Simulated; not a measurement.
Input and command of a calculation (plane waves; scalar-relativistic PAW potentials unless the input names others):

```yaml
crystal:
  lattice:
    - [0.0, 1.5806517, 1.5806517]
    - [1.5806517, 0.0, 1.5806517]
    - [1.5806517, 1.5806517, 0.0]
  atoms:
    - { symbol: Sn, position: [0.5, 0.5, 0.5] }
    - { symbol: S, position: [0.0, 0.0, 0.0] }
basis:
  ecutwfc: 420
kpoints:
  mp_grid: { grid: [8, 8, 8] }
hamiltonian:
  xc: pbesol
scf:
  occupations: { method: gaussian, width: 0.05 }
  max_iter: 100
output:
  forces: true
  eigenvalues: true
  stress: true
```

```bash
dft run input.yaml --threads 1 --pin off --max-ram 2560MiB --backend cpu --events-out ev --progress --plain --runs-dir out
```

Abridged log:
```
Pseudopotentials: kind: paw
Pseudopotential: Sn, paw, valence charge 14, recommended cutoff 420 eV (normal)
Pseudopotential: S, paw, valence charge 6, recommended cutoff 420 eV (normal)
Functional definition: PBEsol
Crystal: 2 atoms, lattice volume = 7.898 Å³
Basis set: ecut = 420 eV, 169 PW (Γ), exchange–correlation on 30×30×30 points (8 copies of the dense FFT grid, shifted against one another)
Bands: 14, of which v1, the nominal top of the filled ones, is band 10 counted from 1 (9 counted from 0)
Symmetry: 48 space group operations
Space group: Fm-3m (ITA 225), of the structure as read, at distance tolerance 2.0e-5 Å
k-points: 29 of 512
Initial density: superposition of atomic densities (neutral atoms: chi_scale 0, normalization atom), corrected by the library's trained network
Initial wavefunctions: pseudopotential atomic-orbital guess
Functional: x = pbesol(κ = 0.804, μ = 0.12345679), c = pbesol(β = 0.046)
SCF iter   1: F=—  HF=-6731.613994 eV  |F-HF|=—  |Δ(HF+E_count)|=         —  Δρ=9.08e-1  dr2=3.11e1  ethr=1.77e-3  ⟨swp⟩=19.2  Hψ=5739  notcnv=0
SCF iter   2: F=—  HF=-6717.399146 eV  |F-HF|=—  |Δ(HF+E_count)|=    1.42e1  Δρ=3.05e-1  dr2=2.72e0  ethr=1.77e-3  ⟨swp⟩=8.1  Hψ=2114  notcnv=0  defer=8
SCF iter   3: F=—  HF=-6716.312876 eV  |F-HF|=—  |Δ(HF+E_count)|=    1.09e0  Δρ=4.37e-2  dr2=2.40e-2  ethr=1.77e-3  ⟨swp⟩=6.6  Hψ=1606  notcnv=0  defer=7
SCF iter   4: F=—  HF=-6716.326823 eV  |F-HF|=—  |Δ(HF+E_count)|=   1.39e-2  Δρ=8.91e-3  dr2=3.53e-3  ethr=1.20e-4  ⟨swp⟩=5.4  Hψ=1351  notcnv=0  defer=3
SCF iter   5: F=—  HF=-6716.325412 eV  |F-HF|=—  |Δ(HF+E_count)|=   1.41e-3  Δρ=4.12e-4  dr2=3.85e-6  ethr=1.77e-5  ⟨swp⟩=4.6  Hψ=1279  notcnv=0  defer=2
SCF iter   6: F=—  HF=-6716.325453 eV  |F-HF|=—  |Δ(HF+E_count)|=   4.08e-5  Δρ=1.38e-4  dr2=3.43e-7  ethr=5.00e-10  ⟨swp⟩=21.8  Hψ=5680  notcnv=0
SCF iter   7: F=-6716.325453 eV  HF=-6716.325453 eV  |F-HF|=1.32e-8  |Δ(HF+E_count)|=   2.84e-7  Δρ=1.94e-5  dr2=1.83e-8  ethr=5.00e-10  ⟨swp⟩=10.3  Hψ=2648  notcnv=0
SCF 1 converged in 7 iterations: F = -6716.325453 eV  dr2 = 1.83e-8
SCF converged after 7 iterations
Free energy (F): -6716.325453 eV
Harris-Foulkes:  -6716.325453 eV  (|F-HF|=1.32e-8)
Internal energy: -6716.325122 eV  (E = F + TS)
E sigma→0 (E₀):  -6716.325288 eV
Entropy (-TS):   -0.000331 eV (-0.165 meV/atom)
Fermi energy:    67.089126 eV
--- Forces (eV/Å), atoms counted from 1 ---
  atom   1  Sn     0.00000000     0.00000000     0.00000000
  atom   2  S      0.00000000     0.00000000     0.00000000
--- Stress (GPa, compression-positive) ---
     4645.650059       0.000000       0.000000
        0.000000    4645.650059       0.000000
        0.000000       0.000000    4645.650059
  P = ⅓ Tr σ = 4645.6501 GPa (46456.501 kbar)
```

Problem. The run was meant for a cell not far from equilibrium. What is wrong with this input?

Solution. The fault is a lattice far too small (lattice vectors times 0.529). Setting it back cures it. The run converged all the same, with an energy at zero smearing 59.6 eV/atom above the reference's, pressure 4645.65 GPa, largest force 0.000 eV/Å, no gap on the mesh, so convergence alone doesn't show that an input is right. A reference run of the cell with lattice vectors 0.0000 2.9870 2.9870; 2.9870 0.0000 2.9870; 2.9870 2.9870 0.0000 Å and the atoms in their places converged with pressure -5.76 GPa, largest force 0.000 eV/Å, gap on the mesh 0.32 eV.

The run took 2.2 s on 1 thread of Intel(R) Xeon(R) Processor @ 2.50GHz (Skylake/Cascade Lake) (shared host), peak memory 0.28 GiB.